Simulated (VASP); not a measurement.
Input of a VASP 6.6.1 run:

File INCAR:

```
SYSTEM = In2Au
  PREC = Accurate
  ENCUT = 520
  EDIFF = 1E-6
  ISMEAR = -1
  SIGMA = 0.05
  LREAL = .False.
  LASPH = .True.
  NELM = 100
  ALGO = Normal
  ISIF = 2
  LWAVE = .False.
  LCHARG = .False.
  LMAXMIX = 4
  METAGGA = MS2
  LMIXTAU = .True.
```

KPOINTS

```
Automatic mesh
0
Gamma
  7 7 7
  0 0 0
```

POSCAR

```
In2Au
1.0
    0.0000000000      3.2510000000      3.2510000000
    3.2510000000      0.0000000000      3.2510000000
    3.2510000000      3.2510000000      0.0000000000
Au In
1 2
Direct
    0.0000000000      0.0000000000      0.0000000000
    0.7500000000      0.7500000000      0.7500000000
    0.2500000000      0.2500000000      0.2500000000
```

KPOINTS_OPT

```
path GXWKGLUWLK,UX
15
line-mode
reciprocal
 0.0000000000  0.0000000000  0.0000000000  G
 0.5000000000  0.0000000000  0.5000000000  X

 0.5000000000  0.0000000000  0.5000000000  X
 0.5000000000  0.2500000000  0.7500000000  W

 0.5000000000  0.2500000000  0.7500000000  W
 0.3750000000  0.3750000000  0.7500000000  K

 0.3750000000  0.3750000000  0.7500000000  K
 0.0000000000  0.0000000000  0.0000000000  G

 0.0000000000  0.0000000000  0.0000000000  G
 0.5000000000  0.5000000000  0.5000000000  L

 0.5000000000  0.5000000000  0.5000000000  L
 0.6250000000  0.2500000000  0.6250000000  U

 0.6250000000  0.2500000000  0.6250000000  U
 0.5000000000  0.2500000000  0.7500000000  W

 0.5000000000  0.2500000000  0.7500000000  W
 0.5000000000  0.5000000000  0.5000000000  L

 0.5000000000  0.5000000000  0.5000000000  L
 0.3750000000  0.3750000000  0.7500000000  K

 0.6250000000  0.2500000000  0.6250000000  U
 0.5000000000  0.0000000000  0.5000000000  X
```

Potentials or basis: VASP PAW PBE potentials, release 64 (Au, In_d).

Command:

```bash
$ cat potpaw_PBE.64/Au/POTCAR potpaw_PBE.64/In_d/POTCAR > POTCAR
$ mpirun -np 1 vasp_std > vasp.out
```

**Question.** What does it give for the pressure?

**Answer.** 0.3 GPa.

**Question.** What does it give for the band gap along the path?

**Answer.** None (metal or under the smearing width).

Levels at the corners of the path, in eV from the Fermi level:
| point | band 17 | band 18 | band 19 | band 20 | band 21 | band 22 |
| --- | --- | --- | --- | --- | --- | --- |
| Γ | 0.56 | 3.06 | 3.06 | 3.06 | 3.66 | 3.66 |
| X | -4.39 | -2.03 | -2.03 | -0.15 | 2.34 | 9.13 |
| X | -4.39 | -2.03 | -2.03 | -0.15 | 2.34 | 9.13 |
| W | -3.99 | -3.99 | -2.27 | 3.70 | 3.70 | 5.05 |
| W | -3.99 | -3.99 | -2.27 | 3.70 | 3.70 | 5.05 |
| K | -4.41 | -3.46 | -1.27 | 1.10 | 4.38 | 6.75 |
| K | -4.41 | -3.46 | -1.27 | 1.10 | 4.38 | 6.75 |
| Γ | 0.56 | 3.06 | 3.06 | 3.06 | 3.66 | 3.66 |
| Γ | 0.56 | 3.06 | 3.06 | 3.06 | 3.66 | 3.66 |
| L | -4.78 | 0.76 | 0.76 | 1.89 | 2.84 | 3.59 |
| L | -4.78 | 0.76 | 0.76 | 1.89 | 2.84 | 3.59 |
| U | -4.41 | -3.46 | -1.27 | 1.10 | 4.38 | 6.75 |
| U | -4.41 | -3.46 | -1.27 | 1.10 | 4.38 | 6.75 |
| W | -3.99 | -3.99 | -2.27 | 3.70 | 3.70 | 5.05 |
| W | -3.99 | -3.99 | -2.27 | 3.70 | 3.70 | 5.05 |
| L | -4.78 | 0.76 | 0.76 | 1.89 | 2.84 | 3.59 |
| L | -4.78 | 0.76 | 0.76 | 1.89 | 2.84 | 3.59 |
| K | -4.41 | -3.46 | -1.27 | 1.10 | 4.38 | 6.75 |
| U | -4.41 | -3.46 | -1.27 | 1.10 | 4.38 | 6.75 |
| X | -4.39 | -2.03 | -2.03 | -0.15 | 2.34 | 9.13 |

Caveat: the PAW data sets were made with another functional, which shifts forces and pressure a little; spin-orbit coupling is left out, which moves the levels of the heavy elements.

The MS2 band structure behind this (3 atoms in its input) took 7.8 min of wall time on one MPI rank of AMD EPYC 9R45 (Zen 5). The host was shared with other jobs, which can slow a run.
